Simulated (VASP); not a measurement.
Input of a VASP 6.6.1 run:

Contents of INCAR:

```
SYSTEM = InGaP2
PREC     = Accurate       ! precision mode
ENCUT    = 520            ! plane-wave cutoff, eV
EDIFF    = 1E-6           ! SCF threshold, eV
ISMEAR   = 0              ! smearing method
SIGMA    = 0.1            ! smearing width, eV
LREAL    = .False.        ! projectors in reciprocal space
LASPH    = .True.         ! aspherical terms in the spheres
NELM     = 100            ! most SCF steps
ALGO     = Fast           ! electronic algorithm
ISIF     = 2              ! what is computed and relaxed
LWAVE    = .False.        ! write WAVECAR
LCHARG   = .False.        ! write CHGCAR
GGA      = PS             ! functional
NBANDS   = 26             ! bands
```

KPOINTS

```
Automatic mesh
0
Gamma
  6 6 6
  0 0 0
```

POSCAR

```
InGaP2
1.0
    2.0273717651      1.1705036343      6.6343427726
   -2.0273717651      1.1705036343      6.6343427726
    0.0000000000     -2.3410072687      6.6343427726
In Ga P
1 1 2
Direct
    0.5002470000      0.5002470000      0.5002470000
    0.0002190000      0.0002190000      0.0002190000
    0.1195750000      0.1195750000      0.1195750000
    0.6299580000      0.6299580000      0.6299580000
```

Potentials or basis: VASP PAW PBE potentials, release 64 (In_d, Ga_d, P).

The run is started by

```bash
$ cat potpaw_PBE.64/In_d/POTCAR potpaw_PBE.64/Ga_d/POTCAR potpaw_PBE.64/P/POTCAR > POTCAR
$ mpirun -np 1 vasp_std > vasp.out
```

(1) What does it give for the pressure?

(2) Estimate the largest force.

(3) What does it give for the band gap on the k mesh?

Results:

(1) -2.6 GPa.

(2) 0.053 eV/Å.

(3) 0.48 eV, direct.

Caveat: the PAW data sets were made with another functional, which shifts forces and pressure a little; spin-orbit coupling is left out, which moves the levels of the heavy elements.

The PBEsol single point behind this (4 atoms in its input) needed 4.1 min (wall time) on one MPI rank of AMD EPYC 9R45 (Zen 5). The host was shared, so the time is rough.
